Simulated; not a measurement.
# AlN: from supercell energies to defect levels (Fe on the Al site)

Computed with an electronic-structure code, DFT LDA, scalar-relativistic, plane waves, PAW. (420 eV cutoff, 2×2×2 k-mesh, shifted by half a step, Gaussian smearing of 0.01 eV, collinear spin)

Host crystal, relaxed:

```xyz
4
Lattice="3.0888 0.0000 0.0000 -1.5444 2.6750 0.0000 0.0000 0.0000 4.9433" Properties=species:S:1:pos:R:3 pbc="T T T"
Al    1.5444    0.8917    2.4668
Al    0.0000    1.7833    4.9384
N     1.5444    0.8917    4.3550
N     0.0000    1.7833    1.8834
```

The Fe on the Al site was set at (0.667, 0.333, 0.499) of the host cell, in a supercell of 36 sites (368 Å³), relaxed at fixed cell in each charge q, from a start with the atoms near it displaced at random. The host's Kohn–Sham gap is 4.42 eV and its static dielectric constant 8.5 (mean). For each charge: the supercell's free energy over the neutral one with q electrons exchanged at the valence band top, F(q) − F(0) + qE_v; the image-charge term; and the term that aligns the potential far from the defect with the host's.

| q | F(q) − F(0) + qE_v (eV) | image charge (eV) | alignment (eV) |
| --- | --- | --- | --- |
| 0 | 0.000 | 0.000 | 0.000 |
| -1 | 2.741 | 0.336 | -0.255 |

Q: Add the terms and find the levels between neighbouring charges, ε(q/q′) = [A(q′) − A(q)]/(q − q′), with and without the two corrections.

A: A(q): 0.000 eV for 0, 2.822 eV for -1.
| level | corrected (eV over E_v) | uncorrected (eV) |
| --- | --- | --- |
| (0/-1) | 2.82 | 2.74 |

As a check, a point charge in a simple cubic cell of this volume has q²αe²/(2εL) = 0.334 q² eV (e² = 14.40 eV Å, α = 2.837, L = 7.16 Å); the shape of the real cell and the anisotropy of ε can change it somewhat. The term grows as q², so it pushes donor levels down and acceptor levels up.

Q: Which of these charges is lowest with the Fermi level at the valence band top, at mid-gap and at the conduction band bottom?

A: The line A(q) + qE_F that lies lowest gives the charge: 0 at E_F = 0.00 eV, 0 at E_F = 2.21 eV, -1 at E_F = 4.42 eV. In charge -1 the cell has partly filled levels, from a carrier spread over the host's bands, a defect level that the small cell broadens into a band, or a degenerate defect level, so the levels beside it are doubtful. Charges beyond those computed could lie lower near the band edges.

Cost: 3 runs of about 11 core-minutes in all, on Intel Xeon Processor @ 2.70GHz (shared hosts).